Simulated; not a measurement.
Write the native input for the program that does the following.

- Task: projected density of states
- Functional: r2SCAN
- Potentials or basis: all-electron LAPW, scalar-relativistic
- Cutoff: 288 eV (chosen from the basis error)
- Basis error allowed: 0.0005 eV/atom
- k mesh: 8 × 8 × 8
- Occupations: gaussian, width 0.1 eV
- Spin: collinear spin, ferromagnetic start
- Starting moments: [0.5, 0.0] μB

The system is CdSe.

```
Cd Se
1.0
     0.00000    3.07027    3.07027
     3.07027    0.00000    3.07027
     3.07027    3.07027    0.00000
Cd Se
1 1
Direct
  0.00000 0.00000 0.00000
  0.25000 0.25000 0.25000
```

Measurements of this composition are mostly on another form, of space group No. 186.

One way to write it, as run:

input.yaml

```yaml
crystal:
  lattice:
    - [0.0, 3.0702711986, 3.0702711986]
    - [3.0702711986, 0.0, 3.0702711986]
    - [3.0702711986, 3.0702711986, 0.0]
  atoms:
    - { symbol: Cd, position: [0.0, 0.0, 0.0], spin: 0.5 }
    - { symbol: Se, position: [0.25, 0.25, 0.25] }
kpoints:
  mp_grid: { grid: [8, 8, 8] }
  band_path:
    path:
      - [0.0, 0.0, 0.0]
      - [0.5, 0.0, 0.5]
      - [0.5, 0.25, 0.75]
      - [0.375, 0.375, 0.75]
      - [0.0, 0.0, 0.0]
      - [0.5, 0.5, 0.5]
      - [0.625, 0.25, 0.625]
      - [0.5, 0.25, 0.75]
    npoints: 6
scf:
  occupations: { method: gaussian, width: 0.1 }
hamiltonian:
  xc: r2scan
  pseudopotentials: { kind: all_electron, lapw: { basis_error: 0.0005 } }
magnetization:
  spin_polarized: true
output:
  forces: true
  stress: true
  eigenvalues: true
  fatbands: true
  dos: { projected: true, de: 0.1, e_range: [-10, 6] }
  populations: true
```

Potentials or basis: all-electron LAPW, scalar-relativistic.

Command:

```console
$ dft run input.yaml --threads 1 --pin off --max-ram 2560MiB --backend cpu --events-out ev --progress --plain --runs-dir out
```

Results of the run:

The pressure is -0.2 GPa and the band gap on the k mesh is 1.04 eV, direct. The band gap along the path is 1.04 eV, direct, the net moment is 0.00 μB per cell and the absolute moment is 0.00 μB per cell. The loewdin charges are Cd +1.26; Se -1.09 e.

Caveat: the starting moments weren't kept.

It took 110 s on 1 thread of Arm Neoverse V1, on a shared host, peak memory 0.57 GiB.
